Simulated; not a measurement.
# P2W under changes of volume

One of the cells (14.601 Å³/atom); the others are scaled copies at fixed shape and fractional positions:

```
W P
1.0
     4.25000   -1.58400    0.00000
     4.25000    1.58400    0.00000
    -3.66134    0.00000    6.50659
W P
2 4
Cartesian
  -1.2420 0.0000 4.5969
  6.0807 0.0000 1.9097
  1.2017 0.0000 3.9248
  3.6370 0.0000 2.5818
  3.7539 0.0000 6.3498
  1.0848 0.0000 0.1568
```

```yaml
Program: an electronic-structure code
Functional: r2SCAN
Potentials_or_basis: built-in PAW
Cutoff: "500 eV (not typed: the program's choice for these potentials)"
k_mesh: 9 × 9 × 4
Occupations: fermi-dirac, width 0.05 eV
Spin: no spin polarisation
```

```csv
volume (Å³/atom),energy over the lowest point (meV/atom),pressure (GPa),largest force (eV/Å)
13.725,45.01,16.3,0.361
14.017,20.59,10.7,0.273
14.309,5.92,5.6,0.241
14.601,0.00,1.0,0.272
14.893,1.95,-3.1,0.340
15.185,?,?,?
15.477,26.33,-10.0,0.504
```

Q: What does the run at 15.185 Å³/atom give?

A: Energy over the lowest point 10.97 meV/atom; pressure -6.7 GPa; largest force 0.421 eV/Å.

Worked out: A Birch-Murnaghan fit of order 3 (a polynomial in V^(-2/3)) to the other rows has its minimum at 14.67 Å³/atom with B0 = V·E''(V) = 211 GPa and B' = 4.4 at fixed shape and positions, which overstates the stiffness. It gives 10.96 meV/atom at 15.185 Å³/atom, against the run's 10.97, and -dE/dV = -6.8 GPa, against -6.7.

Energies are extrapolated to zero smearing.

Caveats: the PAW data sets come from PBE, with cores solved anew for the run's functional, which leaves a small shift of forces and pressure.

Cost: 7 timed runs behind this (r2SCAN single point; inputs of 6 atoms) took 16 to 22 s of wall time each (median 19 s), on one thread of Intel Xeon at 2.3 GHz. Launch command: `dft run input.yaml --threads 1 --pin off --max-ram 3584MiB --backend cpu --events-out ev --progress --plain --runs-dir out`. The hosts were shared, so the times are rough. The program was a development build.
